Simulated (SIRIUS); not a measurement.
Li2O:

```
CELL_PARAMETERS angstrom
0.00000 2.32685 2.32685
2.32685 0.00000 2.32685
2.32685 2.32685 0.00000
ATOMIC_POSITIONS crystal
O 0.00000 0.00000 0.00000
Li 0.25000 0.25000 0.25000
Li 0.75000 0.75000 0.75000
```

The cell comes from a database or a generator and needn't be the stable form of this composition.

```yaml
Program: SIRIUS 7.12.0
Task: single point
Functional: PBEsol
Potentials_or_basis: PseudoDojo 0.4.1 PBEsol standard (scalar relativistic)
Cutoff: 1152 eV
Density_cutoff: 4606 eV
k_mesh: 10 × 10 × 10
Occupations: fermi-dirac, width 0.05 eV
Spin: no spin polarisation
```

On this cell: pressure -3.8 GPa; largest force zero by symmetry; band gap on the k mesh 4.81 eV.

The same run follows on a disturbed copy (atoms moved at random, drawn with an rms of 0.05 Å):

```
O Li
1.0
     0.00000    2.32685    2.32685
     2.32685    0.00000    2.32685
     2.32685    2.32685    0.00000
O Li
1 2
Direct
  0.98517 0.00708 0.01581
  0.25708 0.23474 0.27505
  0.75130 0.73998 0.75352
```

What does the disturbed cell give?

The energy moves by +6.1 meV/atom; pressure -3.5 GPa; largest force 0.302 eV/Å; band gap on the k mesh 4.74 eV.

Forces on the atoms (eV/Å):
```
O   -0.223  0.185  0.006
Li  -0.013 -0.301 -0.019
Li   0.235  0.117  0.012
```

Stress tensor (GPa, compression positive):
```
-3.58 -0.22  0.10
-0.22 -3.43  0.06
 0.10  0.06 -3.56
```

A k mesh can miss the band edges.

Of two timed runs behind this (PBEsol single point; inputs of 3 atoms), the shorter took 23 s of wall time and the longer 4.1 min, on one thread of AMD EPYC 7R43 (Zen 3). The hosts were shared, so the times are rough.
